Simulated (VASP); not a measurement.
# InAs (P6_3mc) in VASP: a series of runs

One crystal, InAs, is run at these levels: LDA; tasks: optical spectrum, density of states, electric field gradients, core levels, phonons.

All numbers are computed with VASP 6.6.1; they aren't measurements. Logs are shortened: lines on timing, memory, paths and dates and some standing lists are left out, and cuts for length are marked.

### Step 1. The crystal as given

The structure is hexagonal, space group P6_3mc (No. 186). The conventional cell has a = 4.311 Å, b = 4.311 Å, c = 7.089 Å, α = 90.00°, β = 90.00°, γ = 120.00°. In (site symmetry 3m) has 4 As at 2.64 to 2.65 Å as nearest neighbours. As (site symmetry 3m) has 4 In at 2.64 to 2.65 Å as nearest neighbours.

Measurements of this composition are mostly on another form, of space group No. 216.

### Step 2. Optical spectrum, LDA

Input file INCAR:

```
  PREC = Accurate
  ENCUT = 520
  EDIFF = 1E-6
  ISMEAR = 0
  SIGMA = 0.02
  LREAL = False
  LASPH = True
  NELM = 60
  ALGO = Fast
  ISIF = 2
  LWAVE = False
  LCHARG = False
  GGA = CA
  LOPTICS = True
  NBANDS = 66
  NEDOS = 2000
  CSHIFT = 0.05
```

Input file KPOINTS:

```
regular mesh
0
Gamma
  7 7 4
```

Input file POSCAR:

```
InAs
1.0
    4.3113997005      0.0000000000      0.0000000000
   -2.1556998503      3.7337816665      0.0000000000
    0.0000000000      0.0000000000      7.0887855800
In As
2 2
Direct
    0.3333333333      0.6666666667      0.0005881400
    0.6666666667      0.3333333333      0.5005881400
    0.3333333333      0.6666666667      0.3749118600
    0.6666666667      0.3333333333      0.8749118600
```

Potentials or basis: VASP PAW LDA potentials, release 64 (In_d, As).

Launch:

```bash
cat potpaw_LDA.64/In_d/POTCAR potpaw_LDA.64/As/POTCAR > POTCAR
mpirun -np 1 vasp_std > vasp.out
```

OUTCAR:

```text
PREC = Accurate
   ENCUT = 520
   EDIFF = 1E-6
   ISMEAR = 0
   LREAL = False
   LASPH = True
   NELM = 60
   ISIF = 2
   GGA = CA

 ion  position               nearest neighbor table
   1  0.333  0.667  0.001-   4 2.64   4 2.64   4 2.64   3 2.65
   2  0.667  0.333  0.501-   3 2.64   3 2.64   3 2.64   4 2.65
   3  0.333  0.667  0.375-   2 2.64   2 2.64   2 2.64   1 2.65
   4  0.667  0.333  0.875-   1 2.64   1 2.64   1 2.64   2 2.65

  LATTYP: Found a hexagonal cell.
 ALAT       =     4.3113997005
 C/A-ratio  =     1.6441958697

  Lattice vectors:

 A1 = (   4.3113997005,   0.0000000000,   0.0000000000)
 A2 = (  -2.1556998503,   3.7337816665,   0.0000000000)
 A3 = (   0.0000000000,   0.0000000000,   7.0887855800)

Analysis of symmetry for initial positions (statically):
=====================================================================
 Subroutine PRICEL returns:
 Original cell was already a primitive cell.

 Routine SETGRP: Setting up the symmetry group for a
 hexagonal supercell.

 Subroutine GETGRP returns: Found 12 space group operations
 (whereof  6 operations were pure point group operations)
 out of a pool of 24 trial point group operations.

The static configuration has the point symmetry C_3v.
 The point group associated with its full space group is C_6v.

Analysis of symmetry for dynamics (positions and initial velocities):
=====================================================================
 Subroutine PRICEL returns:
 Original cell was already a primitive cell.

 Routine SETGRP: Setting up the symmetry group for a
 hexagonal supercell.

 Subroutine GETGRP returns: Found 12 space group operations
 (whereof  6 operations were pure point group operations)
 out of a pool of 24 trial point group operations.

The dynamic configuration has the point symmetry C_3v.
 The point group associated with its full space group is C_6v.

 Subroutine INISYM returns: Found 12 space group operations
 (whereof  6 operations are pure point group operations),
 and found     1 'primitive' translations

----------------------------------------------------------------------------------------

                                     Primitive cell

  volume of cell :     114.1140

  direct lattice vectors                    reciprocal lattice vectors
     4.311399700  0.000000000  0.000000000     0.231943236  0.133912490  0.000000000
    -2.155699850  3.733781667  0.000000000     0.000000000  0.267824980  0.000000000
     0.000000000  0.000000000  7.088785580     0.000000000  0.000000000  0.141067887

  length of vectors
     4.311399700  4.311399701  7.088785580     0.267824980  0.267824980  0.141067887

  position of ions in fractional coordinates (direct lattice)
     0.333333333  0.666666667  0.000588140
     0.666666667  0.333333333  0.500588140
     0.333333333  0.666666667  0.374911860
     0.666666667  0.333333333  0.874911860

  ion indices of the primitive-cell ions
   primitive index   ion index
                 1           1
[... 88 lines left out ...]
   EFERMI =   0.00;   METHOD = LEGACY
   ISMEAR =     0;   SIGMA  =   0.02  broadening in eV -4-tet -1-fermi 0-gaus
   EFERMI_NEDOS =   21; number of points for ismear=-14 and -15
   IALGO  =     68    algorithm
   IMIX   =      4    mixing-type and parameters
     AMIX     =   0.40;   BMIX     =  1.00
     AMIX_MAG =   1.60;   BMIX_MAG =  1.00
  volume/ion in A,a.u.               =      28.53       192.52
  Fermi-wavevector in a.u.,A,eV,Ry     =   1.114455  2.106015 16.898580  1.242011
  Thomas-Fermi vector in A             =   2.251050
   LORBIT       =      0    0 simple, 1 ext, 2 COOP (PROOUT), +10 PAW based schemes
   GGA     = CA    functional components
   LHFCALC =     F    Hartree Fock is set to
   AEXX    =    0.0000 exact exchange contribution
   IVDW    =     0    specifies the selected vdW correction
   LEPSILON=     F    determine dielectric tensor
   LRPA    =     F    only Hartree local field effects (RPA)
 non-spin polarized calculation
 RMM-DIIS sequential band-by-band and
 Gauss-broadening in eV      SIGMA  =   0.02
  energy-cutoff  :      520.00
  volume of cell :      114.11
 maximum number of plane-waves:      3091
   NGX = 17   NGY = 17   NGZ = 27

 number of electron      36.0000008 magnetization

 Free energy of the ion-electron system (eV)
  ---------------------------------------------------
  ext. energy  EPLUGINS =         0.00000000
  ---------------------------------------------------
  free energy    TOTEN  =       -17.98723327 eV

  energy without entropy =      -17.98711813  energy(sigma->0) =      -17.98717570

 E-fermi :   4.0714     XC(G=0):  -9.2723

 val. band max:        4.0713831570   @ k =   0.0000   0.0000   0.0000
 cond. band min:       4.0713833242   @ k =   0.0000   0.0000   0.0000
 fundamental gap:      0.0000001672
 Fermi energy:         4.0713832406

 k-point     1 :       0.0000    0.0000    0.0000
  band No.  band energies     occupation
      1     -10.3899      2.00000
      2     -10.2773      2.00000
      3     -10.2729      2.00000
      4     -10.2729      2.00000
      5     -10.2550      2.00000
      6     -10.2550      2.00000
[... 781 lines left out ...]
     29      14.6208      0.00000
     30      14.6208      0.00000
 [bands above 30 left out]

------------------------ aborting loop because EDIFF is reached ----------------------------------------

  FORCE on cell =-STRESS in cart. coord.  units (eV):
  Direction    XX          YY          ZZ          XY          YZ          ZX
  --------------------------------------------------------------------------------------
  -------------------------------------------------------------------------------------
  Total       -1.5221924     -1.5221924     -1.5734232      0.0000000     -0.0000000      0.0000000
  in kB      -21.3717987    -21.3717987    -22.0910868      0.0000000     -0.0000000      0.0000000
  external PRESSURE =     -21.6115614 kB  Pullay stress =       0.0000000 kB

 VOLUME and BASIS-vectors are now :
 -----------------------------------------------------------------------------
  energy-cutoff  :      520.00
  volume of cell :      114.11
      direct lattice vectors                 reciprocal lattice vectors
     4.311399700  0.000000000  0.000000000     0.231943236  0.133912490  0.000000000
    -2.155699850  3.733781667  0.000000000     0.000000000  0.267824980  0.000000000
     0.000000000  0.000000000  7.088785580     0.000000000  0.000000000  0.141067887

 POSITION                                       TOTAL-FORCE (eV/Angst)
 -----------------------------------------------------------------------------------
     -0.00000      2.48919      0.00417         0.000000     -0.000000      0.000588
      2.15570      1.24459      3.54856        -0.000000      0.000000      0.000588
     -0.00000      2.48919      2.65767        -0.000000     -0.000000     -0.000588
      2.15570      1.24459      6.20206         0.000000      0.000000     -0.000588
 -----------------------------------------------------------------------------------
    total drift:                               -0.000000      0.000000      0.000439

  FREE ENERGIE OF THE ION-ELECTRON SYSTEM (eV)
  ---------------------------------------------------
  free  energy   TOTEN  =       -17.9872332721 eV

  energy  without entropy=      -17.9871181314  energy(sigma->0) =      -17.98717570

 electrical conductivity sigma (Mega S m-1) (frequency dependency in vasprun.xml)
  --------------------------------------------------------------------------------------
       0.000      -0.000       0.000
      -0.000       0.000       0.000
       0.000       0.000       0.000

  frequency dependent IMAGINARY DIELECTRIC FUNCTION (independent particle, no local field effects) density-density
     E(ev)      X         Y         Z        XY        YZ        ZX
  --------------------------------------------------------------------------------------------------------------
     0.00000     0.00000     0.00000     0.00000     0.00000     0.00000     0.00000
     0.53917    25.20272    25.20272     0.12275    -0.00000     0.00000     0.00000
     1.07834     3.58491     3.58491     0.60982    -0.00000     0.00000     0.00000
     1.61752    23.54172    23.54172     3.09670    -0.00000     0.00000    -0.00000
     2.15669     9.18358     9.18358     3.23271    -0.00000     0.00000    -0.00000
     2.69586    11.61767    11.61767    37.71483    -0.00000     0.00000    -0.00000
[... 92 lines left out ...]
    52.83889     0.00030     0.00030     0.00030    -0.00000    -0.00000    -0.00000
    53.37807     0.00029     0.00029     0.00028    -0.00000    -0.00000    -0.00000

  frequency dependent      REAL DIELECTRIC FUNCTION (independent particle, no local field effects) density-density
     E(ev)        X           Y           Z          XY          YZ          ZX
  --------------------------------------------------------------------------------------------------------------
     0.00000    28.98385    28.98385    13.57215    -0.00000     0.00000    -0.00000
     0.53917    18.48980    18.48980    14.17309    -0.00000     0.00000    -0.00000
     1.07834    23.59769    23.59769    17.17169    -0.00000     0.00000    -0.00000
     1.61752     4.11832     4.11832     7.76512    -0.00000     0.00000    -0.00000
     2.15669    19.67949    19.67949    24.28273    -0.00000    -0.00000    -0.00000
     2.69586    24.27299    24.27299    11.66310    -0.00000     0.00000    -0.00000
[... 92 lines left out ...]
    52.83889     0.87834     0.87834     0.88075     0.00000    -0.00000     0.00000
    53.37807     0.88153     0.88153     0.88389     0.00000    -0.00000     0.00000

  frequency dependent IMAGINARY DIELECTRIC FUNCTION (independent particle, no local field effects) current-current
     E(ev)      X         Y         Z        XY        YZ        ZX
  --------------------------------------------------------------------------------------------------------------
     0.00000   101.85558   101.85558    46.63712    -0.00000    -0.00000    -0.00000
     0.53917    28.23108    28.23108     2.56556    -0.00000    -0.00000    -0.00000
     1.07834     5.69136     5.69136     2.10992    -0.00000    -0.00000    -0.00000
     1.61752    23.67262    23.67262     3.50267    -0.00000    -0.00000    -0.00000
     2.15669    10.07204    10.07204     4.31761    -0.00000    -0.00000    -0.00000
     2.69586    12.49787    12.49787    38.09307    -0.00000    -0.00000     0.00000
[... 92 lines left out ...]
    52.83889     0.00007     0.00007     0.00007    -0.00000    -0.00000     0.00000
    53.37807     0.00007     0.00007     0.00007    -0.00000    -0.00000     0.00000

  frequency dependent      REAL DIELECTRIC FUNCTION (independent particle, no local field effects) current-current
     E(ev)        X           Y           Z          XY          YZ          ZX
  --------------------------------------------------------------------------------------------------------------
     0.00000    21.57307    21.57307    13.55237    -0.00000     0.00000     0.00000
     0.53917    13.51372    13.51372    14.14814    -0.00000     0.00000     0.00000
     1.07834    23.30259    23.30259    17.11407    -0.00000     0.00000     0.00000
     1.61752     2.62547     2.62547     7.59499    -0.00000     0.00000     0.00000
     2.15669    19.26256    19.26256    24.14094    -0.00000     0.00000     0.00000
     2.69586    23.85493    23.85493    10.20590    -0.00000    -0.00000     0.00000
[... 92 lines left out ...]
    52.83889     0.87836     0.87836     0.88075     0.00000     0.00000    -0.00000
    53.37807     0.88155     0.88155     0.88390     0.00000     0.00000    -0.00000
```

Wall time 72 s (1 thread of Intel Xeon 6975P-C (Granite Rapids), shared host); peak memory 0.37 GiB.

Results:

```yaml
Free_energy: -17.9872 eV
Pressure: -2.2 GPa
Band_gap_on_the_k_mesh: none (metal or under the smearing width)
```

Dielectric function (mean over the directions given):
```csv
energy (eV),real part,imaginary part
0.32,19.84,1.22
0.81,15.15,1.08
1.29,19.98,9.40
1.78,8.99,2.95
2.26,20.56,11.74
2.83,14.26,25.42
3.32,-3.82,11.55
3.80,-9.17,21.72
4.29,1.71,8.46
4.85,-1.98,12.51
5.34,-3.68,14.58
5.82,-5.14,6.44
6.31,-4.26,5.56
6.87,-2.98,2.63
7.36,-2.81,2.40
7.84,-2.52,3.49
8.33,-2.36,2.84
8.82,-2.14,0.77
9.38,-1.86,0.99
9.87,-1.09,0.78
10.35,-0.99,0.77
10.84,-0.94,0.49
11.40,-0.46,0.46
11.89,-0.35,0.50
12.37,-0.37,0.71
12.86,-0.34,0.36
13.43,-0.12,0.28
13.91,0.00,0.29
14.40,0.06,0.25
14.88,0.16,0.20
15.37,0.39,0.26
15.93,0.45,0.38
16.42,0.19,0.24
16.90,0.31,0.30
17.39,0.48,0.18
17.95,0.44,0.36
18.44,0.47,0.33
18.93,0.55,0.34
19.41,0.40,0.26
19.98,0.51,0.23
```

Caveat: spectra need much finer meshes, so this one isn't converged; independent-particle spectra lack excitons; the intraband (Drude) part of a metal's response may be missing; this crystal is a semiconductor, whose small gap the functional closes, so the metal is an error of the method.

### Step 3. Density of states, LDA

POSCAR is that of step 2.

Input file INCAR.step1:

```
SYSTEM = InAs
  PREC = Accurate
  ENCUT = 520
  EDIFF = 1E-7
  ISMEAR = 0
  SIGMA = 0.02
  LREAL = .FALSE.
  LASPH = .TRUE.
  NELM = 80
  ALGO = Normal
  ISIF = 2
  LWAVE = .FALSE.
  LCHARG = .TRUE.
  GGA = CA
```

Input file KPOINTS.step1:

```
regular mesh
0
G
  7 7 4
  0 0 0
```

Input file INCAR.step2:

```
SYSTEM = InAs
  PREC = Accurate
  ENCUT = 520
  EDIFF = 1E-7
  ISMEAR = -5
  SIGMA = 0.02
  LREAL = .FALSE.
  LASPH = .TRUE.
  NELM = 80
  ALGO = Normal
  ISIF = 2
  LWAVE = .FALSE.
  LCHARG = .FALSE.
  GGA = CA
  LORBIT = 10
  NEDOS = 1001
  ICHARG = 11
```

Input file KPOINTS.step2:

```
regular mesh
0
G
  11 11 6
  0 0 0
```

Potentials or basis: VASP PAW LDA potentials, release 64 (In_d, As).

Launch:

```bash
cat potpaw_LDA.64/In_d/POTCAR potpaw_LDA.64/As/POTCAR > POTCAR
cp INCAR.step1 INCAR
cp KPOINTS.step1 KPOINTS
mpirun -np 1 vasp_std > vasp.out
cp INCAR.step2 INCAR
cp KPOINTS.step2 KPOINTS
mpirun -np 1 vasp_std > vasp.out
```

Wall time 56 s (1 thread of Intel Xeon 6975P-C (Granite Rapids), shared host); peak memory 0.27 GiB.

The run converged. Its results:

- Valence electrons inside the program's atomic spheres: In 11.46; As 2.79

Levels at points of the mesh, in eV from the Fermi level:
```tsv
k point	band 14	band 15	band 16	band 17	band 18	band 19	band 20	band 21	band 22
(0.00, 0.00, 0.00)	-1.02	-1.02	-0.54	-0.11	0.00	0.00	0.52	3.65	3.65
(0.00, 0.00, 0.50)	-3.80	-0.57	-0.57	-0.57	-0.57	1.07	1.07	4.30	4.30
```

States per cell in windows of 1 eV (zero at the Fermi level; states under -8 eV left out):
```tsv
from (eV)	total	As3_p	As4_p	In1_s	In2_s	In1_p	In2_p
-8.0	0.00	0.00	0.00	0.00	0.00	0.00	0.00
-7.0	0.00	0.00	0.00	0.00	0.00	0.00	0.00
-6.0	2.58	0.18	0.18	0.49	0.49	0.03	0.03
-5.0	0.88	0.07	0.07	0.14	0.14	0.02	0.02
-4.0	1.21	0.13	0.13	0.05	0.05	0.08	0.08
-3.0	2.63	0.35	0.35	0.04	0.04	0.20	0.20
-2.0	3.71	0.60	0.60	0.02	0.02	0.28	0.28
-1.0	0.97	0.19	0.19	0.00	0.00	0.06	0.06
0.0	0.04	0.00	0.00	0.00	0.00	0.00	0.00
1.0	1.96	0.12	0.12	0.16	0.16	0.10	0.10
2.0	1.87	0.14	0.14	0.14	0.14	0.09	0.09
3.0	2.78	0.18	0.18	0.08	0.08	0.19	0.19
4.0	1.38	0.10	0.10	0.03	0.03	0.11	0.11
5.0	0.01	0.00	0.00	0.00	0.00	0.00	0.00
```

Caveat: this crystal is a semiconductor, whose small gap the functional closes, so the metal is an error of the method; tetrahedron occupations give inexact forces and stress in metals.

(Continued in part 2 of 3.)
